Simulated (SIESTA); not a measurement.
**In2Au under changes of volume**

One of the cells (22.907 Å³/atom); the others are scaled copies at fixed shape and fractional positions:

```xyz
3
Lattice="0.0000 3.2510 3.2510 3.2510 0.0000 3.2510 3.2510 3.2510 0.0000" Properties=species:S:1:pos:R:3 pbc="T T T"
Au    0.0000    0.0000    0.0000
In    4.8765    4.8765    4.8765
In    1.6255    1.6255    1.6255
```

| Item | Value |
| --- | --- |
| Program | SIESTA 5.4.2 |
| Functional | LDA |
| Potentials or basis | PseudoDojo 0.4 standard (LDA files) |
| Basis | DZP (energy shift 0.003 Ry; two zetas on semicore shells) |
| Grid cutoff | 800 Ry |
| Energy shift | 0.003 Ry |
| k mesh | 7 × 7 × 7 |
| Occupations | fermi-dirac, width 0.05 eV |
| Spin | no spin polarisation |

```csv
volume (Å³/atom),energy over the lowest point (meV/atom),pressure (GPa)
21.532,?,?
21.990,7.95,3.0
22.448,2.00,1.4
22.907,0.00,0.0
23.365,1.43,-1.2
23.823,6.24,-2.4
24.281,14.28,-3.4
```

Task: What does the run at 21.532 Å³/atom give?

Result: Energy over the lowest point 19.11 meV/atom; pressure 5.1 GPa.

Worked out: A Birch-Murnaghan fit of order 3 (a polynomial in V^(-2/3)) to the other rows has its minimum at 22.94 Å³/atom with B0 = V·E''(V) = 62 GPa (rough, since the energies scatter). It gives 17.84 meV/atom at 21.532 Å³/atom, against the run's 19.11, and -dE/dV = 4.2 GPa, against 5.1.

Energies are extrapolated to zero smearing.

Caveats: short orbitals over semicore shells can move pressures by several GPa; the basis of atomic orbitals isn't converged, which shifts pressures, moduli and gaps.

Time and hardware: 7 timed runs behind this (LDA single point; inputs of 3 atoms) took 97 s to 2.2 min of wall time each (median 1.7 min), on one thread of AMD EPYC 9R45 (Zen 5). Launch command of the longest: `siesta In2Au.fdf > In2Au.out 2>&1`. The hosts were shared, so the times are rough.
